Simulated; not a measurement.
Li₃TaO₄ (I4/mmm), random displacements

Theory: DFT PBEsol, scalar-relativistic, plane waves, PAW. Settings: plane waves to 420 eV, k-mesh 10×10×10 (Γ-centred), Gaussian smearing 0.05 eV. Spin–orbit coupling is left out, which matters for the heavy elements here. No spin polarisation. Energies are free energies at this smearing, counted from the undisturbed cell; pressure is positive in compression.

The undisturbed cell (as given, not relaxed at this level, and it needn't be the usual structure):

```
CELL_PARAMETERS angstrom
-2.06480 2.06480 4.35898
2.06480 -2.06480 4.35898
2.06480 2.06480 -4.35898
ATOMIC_POSITIONS crystal
Li 0.50000 0.50000 0.00000
Li 0.25000 0.75000 0.50000
Li 0.75000 0.25000 0.50000
Ta 0.00000 0.00000 0.00000
O 0.00000 0.50000 0.50000
O 0.77786 0.77786 0.00000
O 0.50000 0.00000 0.50000
O 0.22214 0.22214 0.00000
```

The atoms are displaced (Å, in the unstrained cell):

```
atom ux uy uz
 Li1   0.136   0.164   0.116
 Li2   0.043  -0.080  -0.428
 Li3   0.035   0.003  -0.162
 Ta4   0.140  -0.211  -0.030
  O5   0.014  -0.122  -0.044
  O6  -0.379   0.158   0.292
  O7   0.065  -0.068   0.200
  O8  -0.053   0.154   0.055
```

The cell is not strained.

What are the energy change, the stress and the forces?

ΔE = 242.5 meV/atom; stress (xx, yy, zz, yz, xz, xy; compression positive) (7.10, 3.98, 17.15, -5.28, 2.87, 1.20) GPa; gap on the mesh 2.10 eV.
```tsv
atom	Fx (eV/Å)	Fy	Fz
Li1	-0.21	-1.72	-0.75
Li2	-0.05	0.32	2.09
Li3	-0.27	-0.11	1.01
Ta4	0.63	0.81	4.57
O5	-0.91	0.19	0.90
O6	1.29	0.70	-5.08
O7	0.05	0.91	-0.99
O8	-0.53	-1.09	-1.76
```

Cost: 1 run of about 1.1 core-minutes, on Intel Xeon 6975P-C (Granite Rapids) (shared hosts).